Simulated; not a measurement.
## AlPO4: checking a database structure before trusting its electric field gradients

The cell is a COD entry.

```cif
data_AlPO4
_symmetry_space_group_name_H-M 'P3_121'
_symmetry_Int_Tables_number 152
_cell_length_a 4.9410
_cell_length_b 4.9410
_cell_length_c 10.9500
_cell_angle_alpha 90.000
_cell_angle_beta 90.000
_cell_angle_gamma 120.000
loop_
_atom_site_label
_atom_site_type_symbol
_atom_site_symmetry_multiplicity
_atom_site_Wyckoff_symbol
_atom_site_fract_x
_atom_site_fract_y
_atom_site_fract_z
Al Al 3 a 0.5000 0.0000 0.3333
P P 3 b 0.5000 0.0000 0.8333
O7 O 6 c 0.2750 0.4060 0.1180
O13 O 6 c 0.2750 0.4060 0.6000
```

One atom of each set is listed.

Level of theory: DFT, PBE, plane waves and PAW, scalar-relativistic, 420 eV cutoff, Γ-centred 5×5×2 k-points, Fermi–Dirac smearing 0.02 eV.

(1) Do the atoms and the cell lie near the calculated equilibrium?

Answers

(1) No. The largest force is 8.7 eV/Å, on atom 4 (P: 4 O at 1.46–1.73 Å), and the pressure is 7.7 GPa, with principal stresses up to 26 GPa in size. Such values can come from imprecise or misplaced coordinates, missing atoms or a wrong setting of the space group; the run alone doesn't tell which, and gradients calculated on this entry can't be taken for those of the compound at ambient conditions.

Cost: a run of the calculation behind this (18 atoms in its input) took 40 s on one thread of Intel Xeon Platinum 8488C (Sapphire Rapids). Command: `dft run input.yaml --threads 1 --pin off --max-ram 2560MiB --backend cpu --events-out ev --progress --plain --runs-dir out`. The host was shared with other jobs. The program was a development build.
